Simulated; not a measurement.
NaTaO₃ (Pnma) from a database of computed structures, relaxed with r2SCAN. The symmetry is Pnma (No. 62, orthorhombic); conventional cell a = 5.521 Å, b = 7.772 Å, c = 5.455 Å, 11.70 Å³ an atom. Around Na lie 8 O at 2.39–2.72 Å; around Ta lie 6 O at 1.98 Å; around O lie 2 Ta at 1.98 Å and 3 Na at 2.41–2.72 Å; around O lie 2 Ta at 1.98 Å and 2 Na at 2.39–2.57 Å.

```
CELL_PARAMETERS angstrom
5.52130 0.00000 0.00000
0.00000 7.77171 0.00000
0.00000 0.00000 5.45537
ATOMIC_POSITIONS crystal
Na 0.97428 0.75000 0.99550
Na 0.02572 0.25000 0.00450
Na 0.47428 0.75000 0.50450
Na 0.52572 0.25000 0.49550
Ta 0.00000 0.50000 0.50000
Ta 0.00000 0.00000 0.50000
Ta 0.50000 0.50000 0.00000
Ta 0.50000 0.00000 0.00000
O 0.78726 0.46473 0.21179
O 0.21274 0.96473 0.78821
O 0.28726 0.46473 0.28821
O 0.71274 0.96473 0.71179
O 0.78726 0.03527 0.21179
O 0.21274 0.53527 0.78821
O 0.28726 0.03527 0.28821
O 0.71274 0.53527 0.71179
O 0.51382 0.75000 0.06889
O 0.48618 0.25000 0.93111
O 0.01382 0.75000 0.43111
O 0.98618 0.25000 0.56889
```

The questions ask for values computed with an electronic-structure code on this geometry. The values are computed, non-magnetic, and not measurements.

Q: Is there a gap with r2SCAN, and of what kind?

A: The r2SCAN gap is indirect, 3.226 eV (k = (-0.052, 0, -0.104) to Γ), below the direct gap of 3.229 eV at Γ. Least and direct gap differ so little that the kind isn't settled.

Q: What does PBE+SOC give for the gap (6×4×6 mesh)?

A: With PBE+SOC the valence top lies at k = (-0.052, 0, -0.104) and the conduction bottom at Γ, 2.699 eV higher; the smallest vertical gap, at Γ, is 2.704 eV. Least and direct gap differ so little that the kind isn't settled. The gap differs by -0.53 eV from r2SCAN's.

Q: Estimate the gap with HSE06 on 4×2×4.

A: The HSE06 gap is indirect, 4.20 eV (k = (-0.052, 0, -0.104) to Γ), below the direct gap of 4.21 eV at Γ. Least and direct gap differ so little that the kind isn't settled. The gap differs by +0.97 eV from r2SCAN's.

Q: What does PBE0 give for the gap (4×2×4 mesh)?

A: The PBE0 gap is indirect, 4.959 eV (k = (-0.052, 0, -0.104) to Γ), below the direct gap of 4.962 eV at Γ. Least and direct gap differ so little that the kind isn't settled. The gap differs by +1.73 eV from r2SCAN's.

Only the levels marked +SOC include spin-orbit coupling.

Where an edge lies off the special points, it is a point of the mesh or the k point where a search put PBE's edge or least direct gap, reused for the other functionals, whose own edges may lie a little apart.

Coordinates of k points refer to the reciprocal vectors of the primitive cell of the runs.

The meshes of the hybrids are coarse, so their gaps aren't converged to the digits shown.

PBE's own run along the path (2.81 eV) came before the search for the edges and missed one, so it isn't listed.

Time and hardware: 7 timed runs behind this (inputs of 20 atoms) took 20 s to 4.4 min of wall time each (median 67 s), on one NVIDIA H100 GPU, with 2 threads of AMD EPYC 7R13 (Zen 3). Of these: r2SCAN relaxation, 20 s; PBE band structure, 39 s; r2SCAN single point, 67 s; PBE relaxation, 96 s; PBE0 single point, 2.8 min; HSE06 single point, 4.4 min. This isn't a like-for-like benchmark. The hosts were shared, and the program was a development build.
